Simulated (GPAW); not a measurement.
# Nb2GaC: single point with PBEsol

Nb2GaC:

```
CELL_PARAMETERS angstrom
3.14975 0.00000 0.00000
-1.57487 2.72776 0.00000
0.00000 0.00000 13.59696
ATOMIC_POSITIONS crystal
Nb 0.66667 0.33333 0.59058
Nb 0.33333 0.66667 0.40942
Nb 0.33333 0.66667 0.09058
Nb 0.66667 0.33333 0.90942
Ga 0.33333 0.66667 0.75000
Ga 0.66667 0.33333 0.25000
C 0.00000 0.00000 0.50000
C 0.00000 0.00000 0.00000
```

The cell comes from a database or a generator and needn't be the stable form of this composition.

```json
{
  "Program": "GPAW 26.7.0",
  "Task": "single point",
  "Functional": "PBEsol",
  "Potentials or basis": "PAW data sets generated in the run's folder for this functional",
  "Cutoff": "800 eV",
  "Basis": "pw",
  "k mesh": "10 × 10 × 2",
  "Occupations": "fermi-dirac, width 0.05 eV",
  "Spin": "no spin polarisation",
  "Maxiter": "150"
}
```

| Quantity | Value |
| --- | --- |
| Pressure | -7.5 GPa |
| Largest force | 0.723 eV/Å |
| Band gap on the k mesh | none (metal or under the smearing width) |

Forces on the atoms (eV/Å):
```
Nb   0.000  0.000 -0.723
Nb   0.000  0.000  0.723
Nb   0.000  0.000 -0.723
Nb   0.000  0.000  0.723
Ga   0.000  0.000  0.000
Ga   0.000  0.000  0.000
C    0.000  0.000  0.000
C    0.000  0.000  0.000
```

Stress tensor (GPa, compression positive):
```
-7.45  0.00  0.00
 0.00 -7.45  0.00
 0.00  0.00 -7.57
```

Levels at points of the mesh, in eV from the Fermi level:
```tsv
k point	band 29	band 30	band 31	band 32	band 33	band 34	band 35	band 36	band 37	band 38
(0.00, 0.00, 0.00)	-1.38	-0.78	-0.52	-0.52	-0.47	-0.47	0.79	0.79	0.99	0.99
(0.00, 0.00, 0.50)	-0.97	-0.97	-0.50	-0.50	-0.50	-0.50	0.88	0.88	0.88	0.88
(0.50, 0.50, 0.00)	-3.00	-2.71	-1.63	-1.51	1.11	1.52	1.75	1.81	1.92	2.39
(0.50, 0.50, 0.50)	-2.92	-2.92	-1.57	-1.57	1.41	1.41	1.72	1.72	2.06	2.06
```

Wall time 3.4 min on 1 thread of Arm Neoverse V2, on a shared host, peak memory 0.43 GiB.
